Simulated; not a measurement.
# SrO: the effect of functional

Crystal: SrO.

```
Sr O
1.0
     3.50526    0.00000    0.00000
    -1.75263    3.03565    0.00000
     0.00000    0.00000    6.13328
Sr O
2 2
Direct
  0.66667 0.33333 0.75000
  0.33333 0.66667 0.25000
  0.00000 0.00000 0.50000
  0.00000 0.00000 0.00000
```

Measurements of this composition are mostly on another form, of space group No. 225.

The cell isn't the ideal one: volume scaled by 0.96.

Alike in all runs:

```yaml
Program: an electronic-structure code
Task: single point
Potentials_or_basis: all-electron LAPW, scalar-relativistic
Cutoff: 204 eV (chosen from the basis error)
Basis_error_allowed: 0.002 eV/atom
k_mesh: 9 × 9 × 5
Occupations: fermi-dirac, width 0.05 eV
Spin: no spin polarisation
```

```csv
functional,gap on the mesh (eV),pressure (GPa)
LDA,?,?
PBEsol,3.03,1.2
r2SCAN,3.58,3.5
```

**Question.** What does the run with functional LDA give?

**Answer.** gap on the mesh 2.97 eV; pressure -2.2 GPa.

Caveats: an odd mesh through Γ misses points on the zone boundary, where band edges often lie.

Runs at the PBE level aren't shown here.

Wall times with 4 atoms in the input: PBEsol single point, 12 s; LDA single point, 13 s; r2SCAN single point, 15 s. They ran on 2 threads of Intel Xeon at 2.7 GHz. The times give a sense of scale, and aren't a controlled comparison. The hosts were shared, so the times are rough. The program was a development build.
